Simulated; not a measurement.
Input for the program (plane-wave DFT, PAW):

```yaml
crystal:
  lattice:
    - [1.8730649717, 1.0814145656, 6.0438459383]
    - [-1.8730649717, 1.0814145656, 6.0438459383]
    - [0.0, -2.1628291313, 6.0438459383]
  atoms:
    - { symbol: In, position: [0.0, 0.0, 0.0] }
    - { symbol: Ag, position: [0.5, 0.5, 0.5] }
    - { symbol: S, position: [0.7306180725, 0.7306180725, 0.7306180725] }
    - { symbol: S, position: [0.2693819275, 0.2693819275, 0.2693819275] }
basis:
  ecutwfc: 420
kpoints:
  mp_grid: { grid: [12, 12, 12] }
hamiltonian:
  xc: pbesol
scf:
  occupations: { method: gaussian, width: 0.05 }
output:
  forces: true
  stress: true
  eigenvalues: true
```

It can be run as
```bash
dft run input.yaml --threads 1 --pin off --backend cpu --events-out ev --progress --plain --runs-dir out  # memory cap (--max-ram) not shown
```

All numbers below come from DFT PBEsol, scalar-relativistic, plane waves, PAW.

From the run's log, abridged:

```
Pseudopotentials: kind: paw
Pseudopotential: In, paw, valence charge 13, recommended cutoff 420 eV (normal)
Pseudopotential: Ag, paw, valence charge 19, recommended cutoff 420 eV (normal)
Pseudopotential: S, paw, valence charge 6, recommended cutoff 420 eV (normal)
Functional definition: PBEsol
Crystal: 4 atoms, lattice volume = 73.453 Å³
Basis set: ecut = 420 eV, 1443 PW (Γ), FFT grids on a1−a3, a2−a3, a3, exchange–correlation on 54×54×90 points (8 copies of the dense FFT grid, shifted against one another)
Bands: 27, of which v1, the nominal top of the filled ones, is band 22 counted from 1 (21 counted from 0)
Symmetry: 12 space group operations
Space group: R-3m (ITA 166), of the structure as read, at distance tolerance 4.2e-5 Å
k-points: 189 of 1728
Initial density: superposition of atomic densities (neutral atoms: chi_scale 0, normalization atom), corrected by the library's trained network
Initial wavefunctions: pseudopotential atomic-orbital guess
Functional: x = pbesol(κ = 0.804, μ = 0.12345679), c = pbesol(β = 0.046)
SCF iter   1: F=—  HF=-14817.896624 eV  |F-HF|=—  |Δ(HF+E_count)|=         —  Δρ=7.03e-3  dr2=4.14e-2  ethr=1.77e-3  ⟨swp⟩=6.1  Hψ=22340  notcnv=0
SCF iter   2: F=—  HF=-14817.884931 eV  |F-HF|=—  |Δ(HF+E_count)|=   1.17e-2  Δρ=2.88e-3  dr2=7.66e-3  ethr=9.41e-5  ⟨swp⟩=2.5  Hψ=8988  notcnv=0  defer=49
SCF iter   3: F=—  HF=-14817.882942 eV  |F-HF|=—  |Δ(HF+E_count)|=   1.99e-3  Δρ=7.77e-4  dr2=4.41e-4  ethr=1.74e-5  ⟨swp⟩=2.0  Hψ=7171  notcnv=0
automatic band count: iteration 3 solves 26 bands in place of 27: the levels show a gap, and the empty bands left out lie too high to hold charge; the band table lists the bands solved (type scf.n_extra_bands for more)
SCF iter   4: F=—  HF=-14817.882914 eV  |F-HF|=—  |Δ(HF+E_count)|=   2.77e-5  Δρ=3.14e-4  dr2=6.86e-5  ethr=1.00e-6  ⟨swp⟩=2.4  Hψ=7552  notcnv=0
SCF iter   5: F=—  HF=-14817.882936 eV  |F-HF|=—  |Δ(HF+E_count)|=   2.22e-5  Δρ=5.14e-5  dr2=1.94e-6  ethr=1.56e-7  ⟨swp⟩=2.1  Hψ=6815  notcnv=0
SCF iter   6: F=—  HF=-14817.882937 eV  |F-HF|=—  |Δ(HF+E_count)|=   1.23e-6  Δρ=1.40e-5  dr2=1.58e-7  ethr=4.41e-9  ⟨swp⟩=2.0  Hψ=6894  notcnv=0
SCF iter   7: F=-14817.882938 eV  HF=-14817.882938 eV  |F-HF|=1.56e-9  |Δ(HF+E_count)|=   1.30e-7  Δρ=2.78e-6  dr2=5.88e-9  ethr=2.27e-10  ⟨swp⟩=4.4  Hψ=17408  notcnv=0
SCF 1 converged in 7 iterations: F = -14817.882938 eV  dr2 = 5.88e-9
SCF converged after 7 iterations
Free energy (F): -14817.882938 eV
Harris-Foulkes:  -14817.882938 eV  (|F-HF|=1.56e-9)
Internal energy: -14817.882938 eV  (E = F + TS)
E sigma→0 (E₀):  -14817.882938 eV
Fermi energy:    11.372145 eV
--- Per-component energies (eV) ---
  E_band       = -290.915606
  E_kinetic    = 994.701588
  E_local      = -4134.769745  (includes V_loc(G=0)·N_el)
  E_nonlocal   = 514.678889
  E_hartree    = 1789.399285
  E_xc         = -590.900950
  E_vxc        = -511.120510  (∫ρ·V_xc dr)
  E_paw        = -9093.263585  (= ΣΔE_a)
  E_vpaw       = -733.203923  (= ΣTr[D̂ρ^β])
  E_aug_tail   = 0.000323  (compensation charges beyond the density's cutoff)
  E_ewald      = -4298.411282
  E_core_change = 0.682540  (= ΣΔE_core)
  E_smearing   =  0.000000  (= −TS)
--- Forces (eV/Å), atoms counted from 1 ---
  atom   1  In     0.00000000     0.00000000     0.00000000
  atom   2  Ag     0.00000000     0.00000000     0.00000000
  atom   3  S      0.00000000     0.00000000     3.42137462
  atom   4  S      0.00000000     0.00000000    -3.42137462
--- Stress (GPa, compression-positive) ---
       13.637435       0.000000       0.000000
        0.000000      13.637435       0.000000
        0.000000       0.000000      13.194846
  P = ⅓ Tr σ = 13.4899 GPa (134.899 kbar)
--- Band table (eV; the first three rows and the last of 189) ---
  k-point 0: bands = ["-79.6005", "-43.1752", "-43.1243", "-43.1243", "-4.2548", "-3.6403", "-3.6403", "-3.3143", "-3.3143", "-3.0878", "-1.4850", "5.1111", "7.2997", "7.2997", "7.7625", "7.8383", "7.8383", "9.0855", "9.0855", "9.6396", "10.1718", "10.1718", "11.8484", "13.6818", "15.5515", "15.5515"]
  k-point 1: bands = ["-79.6005", "-43.1751", "-43.1245", "-43.1243", "-4.1885", "-3.7027", "-3.6299", "-3.3260", "-3.3131", "-3.0734", "-1.3708", "5.1749", "7.1912", "7.2753", "7.7686", "7.7823", "7.8118", "8.6339", "9.0282", "9.2269", "10.1527", "10.2704", "12.3993", "13.9970", "14.9286", "15.8038"]
  k-point 2: bands = ["-79.6005", "-43.1751", "-43.1253", "-43.1245", "-4.0447", "-3.8120", "-3.6033", "-3.3479", "-3.3073", "-3.0225", "-1.0891", "5.3047", "6.7964", "7.1516", "7.5316", "7.7795", "7.8013", "7.9833", "8.6024", "8.8985", "10.0941", "10.3277", "13.3206", "14.0383", "15.1486", "16.4907"]
  k-point 188: bands = ["-79.6005", "-43.1752", "-43.1243", "-43.1243", "-4.1988", "-3.6398", "-3.6398", "-3.3139", "-3.3139", "-3.0152", "-1.7633", "6.6020", "6.9515", "7.2477", "7.2477", "7.8322", "7.8322", "8.0835", "9.5239", "9.5239", "9.6696", "9.6696", "13.5076", "14.3157", "15.2710", "16.4054"]
```

Self-consistency was reached.

Timing: the PBEsol single point behind this (4 atoms in its input) took 6 s of wall time on one thread (processor not recorded). The program was a development build.
